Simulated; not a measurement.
Input of a run:

input.yaml

```yaml
crystal:
  lattice:
    - [4.7716, 0.0, 0.0]
    - [-2.3858, 4.1323268167, 0.0]
    - [0.0, 0.0, 7.8365]
  atoms:
    - { symbol: Bi, position: [0.3333333333, 0.6666666667, 0.75008] }
    - { symbol: Bi, position: [0.6666666667, 0.3333333333, 0.24992] }
    - { symbol: Eu, position: [0.0, 0.0, 0.0], spin: 7.0 }
    - { symbol: Mg, position: [0.3333333333, 0.6666666667, 0.3724] }
    - { symbol: Mg, position: [0.6666666667, 0.3333333333, 0.6276] }
hamiltonian:
  xc: pbesol
  pseudopotentials: { kind: paw }
  dispersion: d4
magnetization:
  spin_polarized: true
kpoints:
  mp_grid: { grid: [7, 7, 4] }
scf:
  occupations: { method: fermi_dirac, width: 0.05 }
output:
  forces: true
  stress: true
relax:
  f_tol: 0.01
  max_steps: 40
  cell: { stress_tol: 0.05 }
```

Potentials or basis: built-in PAW.

The run is started by

```sh
$ dft run input.yaml --threads 2 --pin off --max-ram 5632MiB --backend cpu --events-out ev --progress --plain --runs-dir out
```

Problem. What does it give for the relaxed volume?

Solution. 29.54 Å³/atom.

Problem. What does it give for the relaxed cell?

Solution. a = 4.741 Å, b = 4.741 Å, c = 7.587 Å, α = 90.00°, β = 90.00°, γ = 120.00°.

Problem. Predict the net moment.

Solution. 7.00 μB per cell.

The path:
| step | energy change (eV) | largest force (eV/Å) | volume (Å³) |
| --- | --- | --- | --- |
| 1 | 0.0000 | 0.2193 | 154.52 |
| 2 | -0.0468 | 0.1286 | 147.71 |
| 3 | -0.0514 | 0.0163 | 147.49 |
| 4 | -0.0516 | 0.0018 | 147.69 |
| 5 | -0.0501 | 0.0019 | 147.69 |

Caveat: the plane-wave basis is chosen anew once the cell has moved, so the energies of steps on either side of that aren't comparable; without U or exact exchange the f levels are misplaced, which can close gaps and shift moments and volumes; the PAW data sets come from PBE, with cores solved anew for the run's functional, which leaves a small shift of forces and pressure. The state reached can hang on the start; a lower one may exist.

The PBEsol+D4 cell relaxation behind this (5 atoms in its input) needed 49 s on 2 threads of Intel Xeon Platinum 8488C (Sapphire Rapids), with a peak memory of 0.71 GiB. The host was shared, and the program was a development build.
